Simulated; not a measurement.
**Field gradients of Li2Ca from run to run**

Cell of run 1: a COD entry.

Space group P6_3/mmc (No. 194); a = 6.2680, c = 10.2190 Å, γ = 120.00°.

```
site  Wyckoff  site symmetry       x       y       z
 Li1       6h            mm2  0.1670  0.3340  0.2500
 Li7       2a           -3m.  0.0000  0.0000  0.0000
  Ca       4f            3m.  0.3333  0.6667  0.0627
```

One atom of each set is listed.

Relaxed positions (PBE, cell held):

Li1 (0.1675, 0.3350, 0.2500)
Li7 (0.0000, 0.0000, 0.0000)
Ca (0.3333, 0.6667, 0.9374)

All runs are DFT with the program (plane waves and PAW, scalar-relativistic unless spin–orbit coupling is named, Γ-centred meshes, Fermi–Dirac smearing where given) in this cell.

Run 1: PBE, atoms as given; 420 eV, 6×6×4 k-points, smearing 0.05 eV.
Run 2: PBE, atoms relaxed; 420 eV, 6×6×4 k-points, smearing 0.05 eV.
Run 3: r2SCAN, at the relaxed atoms; 500 eV, 6×6×4 k-points, smearing 0.05 eV.

| run | Li1 V_zz (η) | Ca V_zz (η) |
| --- | --- | --- |
| 1 | 0.20 (0.35) | -2.32 (0.00) |
| 2 | -0.010 (0.44) | 0.20 (0.00) |
| 3 | ? | ? |

V_zz in 10²¹ V/m²; 2 of the 3 sets of like atoms are followed.

(1) Estimate the row of run 3.

Results:

(1) Li1: 0.004 (0.41); Ca: 0.23 (0.00). It lies nearest to run 2, from whose tensors on these sites it differs by 0.03 at most (largest principal value of the difference, on Ca). Taken one at a time, the positions of the atoms (as given or relaxed) move the tensors on these sites by up to 2.52 (largest principal value of the change, on Ca), the functional (r2SCAN with its higher cutoff) by 0.03 (Ca). On some sites the largest principal value moves to another axis from run to run, and the sign of V_zz can flip with it.

With these PAW files V_zz is typically within 2 to 3 % of all-electron values, but misses above 10 % occur on Li. In runs 1, 2, 3 there is no gap above 0.1 eV, so the gradients can move by 10 % or more with the k-mesh. In run 1 the atoms aren't at the calculated equilibrium (largest force 2.8 eV/Å).

Run times: 3 timed runs behind this (inputs of 12 atoms) needed 27 s to 2.5 min of wall time each, on one thread of Arm Neoverse V1. Launch command: `dft run input.yaml --threads 1 --pin off --max-ram 2560MiB --backend cpu --events-out ev --progress --plain --runs-dir out`. The hosts were shared, so the times are rough. The program was a development build.
